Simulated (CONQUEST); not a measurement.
A run of CONQUEST 1.3:

Contents of Conquest_input:

```
IO.Title AlAs
IO.Coordinates coords.dat
IO.FractionalAtomicCoords T
IO.Iprint 2
IO.Iprint_init 1
General.NumberOfSpecies 2
General.PseudopotentialType hamann
AtomMove.TypeOfRun static
AtomMove.FullStress T
Grid.GridCutoff 60
DM.SolutionMethod diagon
Diag.MPMesh T
Diag.GammaCentred T
Diag.MPMeshX 7
Diag.MPMeshY 7
Diag.MPMeshZ 5
Diag.kT 0.00183747
minE.SCTolerance 1e-6
SC.MaxIters 100
IO.AtomChargeOutput T
%block ChemicalSpeciesLabel
1 74.920 As
2 26.980 Al
%endblock
```

coords.dat

```
    7.5641769610     0.0000000000     0.0000000000
    0.0000000000     7.5641769610     0.0000000000
    0.0000000000     0.0000000000    10.6973616463
4
  0.4872125000   0.9977345000   0.7495565000 1 T T T
  0.9872125000   0.4977345000   0.2495565000 1 T T T
  0.4986945000   0.5044495000   0.4926635000 2 T T T
  0.9986945000   0.0044495000   0.9926635000 2 T T T
```

Potentials or basis: PseudoDojo NC PBE, DZP, grid cutoff 60 Ha.

Launch:

```bash
$ Conquest
```

Hardware: 1 thread of Intel(R) Xeon(R) Platinum 8488C (Sapphire Rapids), with other jobs on the host.

Task: How long does it take, and how much memory?

Result: It took 38 s on 1 thread of Intel(R) Xeon(R) Platinum 8488C (Sapphire Rapids), with other jobs on the host, peak memory 0.41 GiB. Counts: scf iterations 6, k points 123, basis 62.
